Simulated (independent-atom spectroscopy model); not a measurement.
# Electron backscattering and penetration of RbSn₂Br₅

Material: RbSn₂Br₅, density 4.429 g/cm³ (from a DFT-relaxed cell). Monte Carlo simulation with 6000 electron tracks, free-atom Dirac elastic cross sections and the Joy-Luo stopping power; no straggling, secondaries or channelling.

Beam tilt 70° from the normal.

```csv
beam (keV),backscatter coefficient,mean exit energy / beam energy,depth holding 99 % of tracks (nm),median deposition depth (nm),radius holding 90 % of exits (nm)
20,0.63,0.84,1900,470,1100
25,0.62,0.84,2700,690,1600
50,0.64,0.85,8400,2300,4800
```

Run: 2.0 s of CPU time on 1 thread of Intel(R) Xeon(R) Processor @ 2.60GHz (shared host), peak memory 0.87 GiB.
